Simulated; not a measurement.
Several inputs for Li₃CuS₂

Cell: a computed structure from the Materials Project (it need not be an observed phase), atoms as given.

Space group I4_132 (No. 214); a = 9.1866 Å.

```csv
site,Wyckoff,site symmetry,x,y,z
Li,24f,2..,0.7500,0.3658,0.5000
Cu,8a,.32,0.8750,0.3750,0.1250
S,16e,.3.,0.7597,0.2403,0.7403
```

One atom of each set is listed; the run and its k-mesh use a cell of 24 atoms with edges of 7.96, 7.96, 7.96 Å.

Reference run. Method: Kohn–Sham DFT, PBE, plane waves and PAW, scalar-relativistic, 420 eV cutoff, Γ-centred 5×5×5 k-points, Fermi–Dirac smearing 0.02 eV.

It gives V_zz (10²¹ V/m²) Cu -9.77 (η 0.00), S 3.16 (η 0.00), among others. Each of these runs changes the input as listed (caps on SCF iterations aside):

A. scf.mixing.preconditioner: not typed → resta
B. basis.ecutwfc: not typed → 40.4 Ry; kpoints.mp_grid.grid: [5, 5, 5] → [3, 3, 3]; basis.ecutrho_ratio: not typed → 6

(1) How does each run end, and how far do the gradients move?

## Answers

(1) 

```tsv
run	Cu V_zz (η)	S V_zz (η)	largest change of a gradient tensor, all atoms	note
A	-9.77 (0.00)	3.16 (0.00)	0.00	converged
B	-9.75 (0.00)	3.16 (0.00)	0.02	converged; mesh coarser than the reference's
```

Run B moves them most, on Cu (V_zz from -9.77 to -9.75).

Run B changes basis.ecutwfc, kpoints.mp_grid.grid, basis.ecutrho_ratio together, so the table can't tell their shares apart.

On the reference run: Semilocal functionals underestimate gradients at Cu(I) with two or three neighbours, in Cu₂O by a fifth to nearly a half. With these PAW files V_zz is typically within 2 to 3 % of all-electron values, but misses above 10 % occur on Li.

Run times: 3 timed runs behind this (inputs of 24 atoms) took 17 to 28 s of wall time each, on one thread of Intel Xeon 6975P-C (Granite Rapids). Launch command: `dft run input.yaml --threads 1 --pin off --max-ram 2560MiB --backend cpu --events-out ev --progress --plain --runs-dir out`. The hosts were shared, so the times are rough. The program was a development build.
